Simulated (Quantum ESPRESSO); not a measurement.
# Cu (P1) in Quantum ESPRESSO: reference runs

How does Cu come out in PBE? The cell is run as given.

Everything below comes from runs of Quantum ESPRESSO 7.5. Logs are shortened: lines on timing, memory, paths and dates and some standing lists are left out, and cuts for length are marked.

## Step 1: Starting point

The typed cell holds 4 atoms: a = 2.531 Å, b = 2.531 Å, c = 8.262 Å, α = 90.00°, β = 90.00°, γ = 120.00°.

## Step 2: Single point, PBE

The input, pw.in:

```
&CONTROL
  calculation = 'scf'
  prefix = 'pwscf'
  outdir = './tmp'
  pseudo_dir = './pseudo'
  tprnfor = .true.
  tstress = .true.
  disk_io = 'nowf'
/
&SYSTEM
  ibrav = 0
  nat = 4
  ntyp = 1
  ecutwfc = 55
  ecutrho = 440
  nbnd = 31
  occupations = 'smearing'
  smearing = 'fd'
  degauss = 0.00367493
/
&ELECTRONS
  conv_thr = 8d-10
  electron_maxstep = 120
  mixing_beta = 0.5
/
ATOMIC_SPECIES
Cu    63.5460 Cu.paw.z_11.ld1.psl.v1.0.0-low.upf
CELL_PARAMETERS angstrom
   2.5307640300    0.0000000000    0.0000000000
  -1.2653820100    2.1917059400    0.0000000000
   0.0000000000    0.0000000000    8.2618150800
ATOMIC_POSITIONS crystal
Cu     0.9691343500    0.9688922500    0.0558514400
Cu     0.0420626700    0.6114699800    0.2467228400
Cu     0.0768785900    0.0156110700    0.4608272900
Cu     0.9119243900    0.4040267000    0.7365984300
K_POINTS automatic
12 12 4 0 0 0
```

Potentials or basis: SSSP 1.3 efficiency PBE.

Started as:

```
$ OMP_NUM_THREADS=1 pw.x -in pw.in > pw.out
```

pw.out:

```text
This program is part of the open-source Quantum ESPRESSO suite
     for quantum simulation of materials; please cite
         "P. Giannozzi et al., J. Phys.:Condens. Matter 21 395502 (2009);
         "P. Giannozzi et al., J. Phys.:Condens. Matter 29 465901 (2017);
         "P. Giannozzi et al., J. Chem. Phys. 152 154105 (2020);
     in publications or presentations arising from this work. More details at

     file Cu.paw.z_11.ld1.psl.v1.0.0-low.upf: wavefunction(s)  4S 3D renormalized

     G-vector sticks info
     --------------------
     sticks:   dense  smooth     PW     G-vecs:    dense   smooth      PW
     Sum         685     349    109                48081    17101    3041

     Using Slab Decomposition

     bravais-lattice index     =            0
     lattice parameter (alat)  =       4.7825  a.u.
     unit-cell volume          =     309.2474 (a.u.)^3
     number of atoms/cell      =            4
     number of atomic types    =            1
     number of electrons       =        44.00
     number of Kohn-Sham states=           31
     kinetic-energy cutoff     =      55.0000  Ry
     charge density cutoff     =     440.0000  Ry
     scf convergence threshold =      8.0E-10
     mixing beta               =       0.5000
     number of iterations used =            8  plain     mixing
     Exchange-correlation= SLA  PW   PBX  PBC
                           (   1   4   3   4   0   0   0)

     celldm(1)=   4.782451  celldm(2)=   0.000000  celldm(3)=   0.000000
     celldm(4)=   0.000000  celldm(5)=   0.000000  celldm(6)=   0.000000

     crystal axes: (cart. coord. in units of alat)
               a(1) = (   1.000000   0.000000   0.000000 )
               a(2) = (  -0.500000   0.866025   0.000000 )
               a(3) = (   0.000000   0.000000   3.264554 )

     reciprocal axes: (cart. coord. in units 2 pi/alat)
               b(1) = (  1.000000  0.577350 -0.000000 )
               b(2) = (  0.000000  1.154701  0.000000 )
               b(3) = (  0.000000 -0.000000  0.306321 )

     PseudoPot. # 1 for Cu read from file:
     Cu.paw.z_11.ld1.psl.v1.0.0-low.upf
     Pseudo is Projector augmented-wave + core cor, Zval = 11.0
     Generated using &quot;atomic&quot; code by A. Dal Corso  v.6.3MaX
     Shape of augmentation charge: PSQ
     Using radial grid of 1199 points,  6 beta functions with:
                l(1) =   0
                l(2) =   0
                l(3) =   1
                l(4) =   1
                l(5) =   2
                l(6) =   2
     Q(r) pseudized with 0 coefficients

     atomic species   valence    mass     pseudopotential
     Cu               11.00    63.54600     Cu( 1.00)

     No symmetry found

   Cartesian axes

     site n.     atom                  positions (alat units)
         1        Cu     tau(   1) = (   0.4846882   0.8390853   0.1823300  )
         2        Cu     tau(   2) = (  -0.2636723   0.5295485   0.8054400  )
         3        Cu     tau(   3) = (   0.0690731   0.0135196   1.5043954  )
         4        Cu     tau(   4) = (   0.7099110   0.3498974   2.4046651  )

     number of k points=   292  Fermi-Dirac smearing, width (Ry)=  0.0037

     Number of k-points >= 100: set verbosity='high' to print them.

     Dense  grid:    48081 G-vectors     FFT dimensions: (  32,  32, 108)

     Smooth grid:    17101 G-vectors     FFT dimensions: (  24,  24,  75)

     Initial potential from superposition of free atoms

     starting charge      43.9991, renormalised to      44.0000
     Starting wfcs are   36 randomized atomic wfcs

     Self-consistent Calculation

     iteration #  1     ecut=    55.00 Ry     beta= 0.50
     Davidson diagonalization with overlap
     ethr =  1.00E-02,  avg # of iterations =  4.5

     Threshold (ethr) on eigenvalues was too large:
     Diagonalizing with lowered threshold

     Davidson diagonalization with overlap
     ethr =  4.86E-04,  avg # of iterations =  1.6

     total energy              =    -852.04814539 Ry
     estimated scf accuracy    <       0.23496117 Ry

     iteration #  2     ecut=    55.00 Ry     beta= 0.50
     Davidson diagonalization with overlap
     ethr =  5.34E-04,  avg # of iterations =  3.1

     total energy              =    -852.00061273 Ry
     estimated scf accuracy    <       1.04840914 Ry

     iteration #  3     ecut=    55.00 Ry     beta= 0.50
     Davidson diagonalization with overlap
     ethr =  5.34E-04,  avg # of iterations =  3.2

     total energy              =    -852.12762272 Ry
     estimated scf accuracy    <       0.31482463 Ry

     iteration #  4     ecut=    55.00 Ry     beta= 0.50
     Davidson diagonalization with overlap
     ethr =  5.34E-04,  avg # of iterations =  1.1

     total energy              =    -852.15437496 Ry
     estimated scf accuracy    <       0.00573587 Ry

     iteration #  5     ecut=    55.00 Ry     beta= 0.50
     Davidson diagonalization with overlap
     ethr =  1.30E-05,  avg # of iterations =  5.6

     total energy              =    -852.15527163 Ry
     estimated scf accuracy    <       0.00745316 Ry

     iteration #  6     ecut=    55.00 Ry     beta= 0.50
     Davidson diagonalization with overlap
     ethr =  1.30E-05,  avg # of iterations =  2.1

     total energy              =    -852.15561669 Ry
     estimated scf accuracy    <       0.00560004 Ry

     iteration #  7     ecut=    55.00 Ry     beta= 0.50
     Davidson diagonalization with overlap
     ethr =  1.27E-05,  avg # of iterations =  1.0

     total energy              =    -852.15602594 Ry
     estimated scf accuracy    <       0.00020215 Ry

     iteration #  8     ecut=    55.00 Ry     beta= 0.50
     Davidson diagonalization with overlap
     c_bands:  1 eigenvalues not converged
     ethr =  4.59E-07,  avg # of iterations =  2.1

     total energy              =    -852.15605647 Ry
     estimated scf accuracy    <       0.00001880 Ry

     iteration #  9     ecut=    55.00 Ry     beta= 0.50
     Davidson diagonalization with overlap
     ethr =  4.27E-08,  avg # of iterations =  1.3

     total energy              =    -852.15605858 Ry
     estimated scf accuracy    <       0.00000111 Ry

     iteration # 10     ecut=    55.00 Ry     beta= 0.50
     Davidson diagonalization with overlap
     ethr =  2.52E-09,  avg # of iterations =  2.2

     total energy              =    -852.15605879 Ry
     estimated scf accuracy    <       0.00000012 Ry

     iteration # 11     ecut=    55.00 Ry     beta= 0.50
     Davidson diagonalization with overlap
     ethr =  2.84E-10,  avg # of iterations =  2.9

     total energy              =    -852.15605882 Ry
     estimated scf accuracy    <       0.00000002 Ry

     iteration # 12     ecut=    55.00 Ry     beta= 0.50
     Davidson diagonalization with overlap
     ethr =  3.90E-11,  avg # of iterations =  2.9

     total energy              =    -852.15605882 Ry
     estimated scf accuracy    <          3.1E-09 Ry

     iteration # 13     ecut=    55.00 Ry     beta= 0.50
     Davidson diagonalization with overlap
     ethr =  7.12E-12,  avg # of iterations =  2.2

     End of self-consistent calculation

     Number of k-points >= 100: set verbosity='high' to print the bands.

     the Fermi energy is    13.3088 ev

!    total energy              =    -852.15605882 Ry
     total all-electron energy =    -13239.675123 Ry
     estimated scf accuracy    <          5.6E-10 Ry
     smearing contrib. (-TS)   =      -0.00056127 Ry
     internal energy E=F+TS    =    -852.15549755 Ry

     The total energy is F=E-TS. E is the sum of the following terms:
     one-electron contribution =    -152.80574467 Ry
     hartree contribution      =     143.52031654 Ry
     xc contribution           =    -178.86473284 Ry
     ewald contribution        =    -304.58031553 Ry
     one-center paw contrib.   =    -359.42502106 Ry

     convergence has been achieved in  13 iterations

     Forces acting on atoms (cartesian axes, Ry/au):

     atom    1 type  1   force =    -0.09006893    0.09764349   -0.36947558
     atom    2 type  1   force =     0.11640584   -0.15700203    0.17043819
     atom    3 type  1   force =    -0.02293860    0.05848139    0.18841588
     atom    4 type  1   force =    -0.00339831    0.00087716    0.01062151

     Total force =     0.510862     Total SCF correction =     0.000116

     Computing stress (Cartesian axis) and pressure

          total   stress  (Ry/bohr**3)                   (kbar)     P=      376.02
   0.00095029  -0.00114642   0.00056620          139.79     -168.64       83.29
  -0.00114642   0.00200245  -0.00030725         -168.64      294.57      -45.20
   0.00056620  -0.00030725   0.00471576           83.29      -45.20      693.71

=------------------------------------------------------------------------------=
   JOB DONE.
=------------------------------------------------------------------------------=
```

Wall time 5.2 min (1 thread of Intel Xeon Platinum 8488C (Sapphire Rapids), shared host); peak memory 0.49 GiB.

Results:

```yaml
Free_energy: -11594.1738 eV
Pressure: 37.6 GPa
Largest_force: 10.095 eV/Å
Band_gap_on_the_k_mesh: none (metal or under the smearing width)
```

Forces on the atoms (eV/Å):
```
Cu  -2.316  2.511 -9.500
Cu   2.993 -4.037  4.382
Cu  -0.590  1.504  4.844
Cu  -0.087  0.023  0.273
```

Levels at points of the mesh, in eV from the Fermi level:
```tsv
k point	band 18	band 19	band 20	band 21	band 22	band 23	band 24	band 25	band 26	band 27
(0.00, 0.00, 0.00)	-2.25	-2.03	-1.95	-1.82	-1.81	-1.26	-0.45	3.01	11.27	14.32
(0.00, 0.00, -0.50)	-2.27	-2.21	-1.95	-1.89	-1.82	-1.67	-1.19	5.20	8.11	18.60
(0.00, -0.50, 0.00)	-1.59	-1.47	-1.40	-0.47	0.06	0.83	1.14	4.89	4.98	8.83
(0.00, -0.50, -0.50)	-1.74	-1.71	-1.40	-0.29	0.23	0.91	1.11	5.29	5.65	6.95
(0.50, -0.50, 0.00)	-1.62	-1.57	-1.40	-0.19	0.00	0.50	1.10	5.02	5.18	8.67
(-0.50, 0.00, 0.00)	-1.70	-1.47	-1.40	-1.27	1.54	2.02	2.98	3.53	3.65	6.80
(0.50, -0.50, -0.50)	-1.75	-1.71	-1.40	-0.26	0.35	0.66	0.98	5.52	6.05	6.68
(-0.50, 0.00, -0.50)	-1.70	-1.40	-1.30	-0.96	0.49	2.47	2.91	3.99	4.80	5.43
```

Caveat: the pressure on the cell as given is tens of GPa; forces of over 1 eV/Å show positions far from the minimum, so gaps and moduli don't describe the material at rest.
